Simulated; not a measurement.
Crystal: CaAs2Pd2.

```xyz
5
Lattice="-2.1549 2.1549 5.1134 2.1549 -2.1549 5.1134 2.1549 2.1549 -5.1134" Properties=species:S:1:pos:R:3 pbc="T T T"
Pd    2.1549    0.0000    2.5567
Pd    0.0000    2.1549    2.5567
As    0.0000    0.0000    6.3432
As    0.0000    0.0000    3.8836
Ca    0.0000    0.0000    0.0000
```

The cell is a database's computed one.

Base run:

- Program: an electronic-structure code
- Functional: LDA
- Potentials or basis: built-in PAW
- Cutoff: 420 eV
- Density cutoff: 1680 eV
- k mesh: 9 × 9 × 9
- Occupations: fermi-dirac, width 0.05 eV
- Spin: no spin polarisation

Its results: band gap on the k mesh none (metal or under the smearing width); pressure -5.7 GPa; largest force 0.384 eV/Å.

Q: After a change of settings the same cell gave: band gap on the k mesh none (metal or under the smearing width); pressure 8.0 GPa; largest force 0.210 eV/Å. Which change was it?
A. functional from LDA to PBEsol
B. functional from LDA to BLYP
C. functional from LDA to PBEsol; spin from no spin polarisation to spin-orbit coupling, no magnetisation; potential files from those of the base run to others of the same set
D. k mesh from 9 × 9 × 9 to 7 × 7 × 7; spin from no spin polarisation to spin-orbit coupling, no magnetisation; potential files from those of the base run to others of the same set

A: B.

BLYP binds less tightly than LDA, so the same cell stands under more pressure.

Caveats: the PAW data sets come from PBE, with cores solved anew for the run's functional, which leaves a small shift of forces and pressure; the potentials were made for another functional, which shifts forces and pressure (some runs).

Not every run made on this cell is shown here.

Cost: 6 timed runs behind this (inputs of 5 atoms) took 7.7 s to 5.4 min of wall time each (median 15 s), on 1 to 2 threads of various AMD EPYC and Intel Xeon processors. For example: PBEsol band structure, 7.7 s on 2 threads; BLYP band structure, 8 s on 2 threads; LDA band structure, 14 s on 2 threads; LDA band structure with spin-orbit coupling, 81 s on 2 threads; PBEsol band structure with spin-orbit coupling, 5.4 min on one thread. Each time covers all that its run computed. The hosts were shared, and the program was a development build.
